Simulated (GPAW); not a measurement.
The system is SrFeO3.

```
Sr Fe O
1.0
     3.82881    0.00000    0.00000
     0.00000    3.82881    0.00000
     0.00000    0.00000    3.82881
Sr Fe O
1 1 3
Cartesian
  0.0000 0.0000 0.0000
  1.9144 1.9144 1.9144
  1.9144 1.9144 0.0000
  1.9144 0.0000 1.9144
  0.0000 1.9144 1.9144
```

The cell is a database's computed one.

Program: GPAW 26.7.0. Alike in all runs: task band structure; spin collinear, ferromagnetic start; cell as given; k mesh 5 × 5 × 5; cutoff (eV) 800; smearing fermi-dirac 0.05 eV.

Task: Order these runs on this cell by their pressure, lowest first.
A. level LDA; potentials or basis the program's PAW data sets (release 1.2.1) made for this functional, pw
B. level r2SCAN; potentials or basis GPAW PAW data sets (gpaw-data 1.2.1), pw
C. level RPBE; potentials or basis the program's PAW data sets (release 1.2.1) made for this functional, pw
D. level PBEsol; potentials or basis PAW data sets generated in the run's folder for this functional, pw

Result: A (-11.8 GPa), D (-4.7 GPa), B (1.0 GPa), C (7.9 GPa).

Caveats: a cell with one magnetic atom can't hold antiferromagnetic order, which such compounds often take; the PAW data sets were made with another functional, which shifts forces and pressure a little (some runs).

Runs at the PBE level aren't shown here.

Wall times with 5 atoms in the input: LDA band structure, 2.3 min; PBEsol band structure, 2.4 min; RPBE band structure, 2.5 min; r2SCAN band structure, 5.6 min. They ran on one thread of Arm Neoverse V2. Each time covers all that its run computed. The hosts were shared with other jobs.
